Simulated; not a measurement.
# Two structures of SnSb under several functionals

Plane-wave DFT with scalar-relativistic PAW potentials (420 eV, r2SCAN 500 eV). Each structure was relaxed within its symmetry at each level.
A. R-3m, 2 atoms in the computed cell, a = 4.371 Å, c = 10.739 Å; sites (symmetry × multiplicity) Sn -3m × 3, Sb -3m × 3
B. Fm-3m, 2 atoms in the computed cell, a = 6.189 Å; sites (symmetry × multiplicity) Sn m-3m × 4, Sb m-3m × 4
(cells at PBE)

Does the choice of functional change which is lower?

```tsv
level	E(B) − E(A) (meV/atom)	V(A) (Å³/atom)	V(B) (Å³/atom)
PBE	-2.2	29.62	29.63
PBEsol	2.4	28.18	28.18
```

No level separates the two beyond numerical noise.

Timing: 4 timed runs behind this (inputs of 2 to 6 atoms) needed 55 s to 3.3 min of wall time each, on one thread of Arm Neoverse V1 or Intel Xeon 6975P-C (Granite Rapids). The hosts were shared, and the program was a development build.
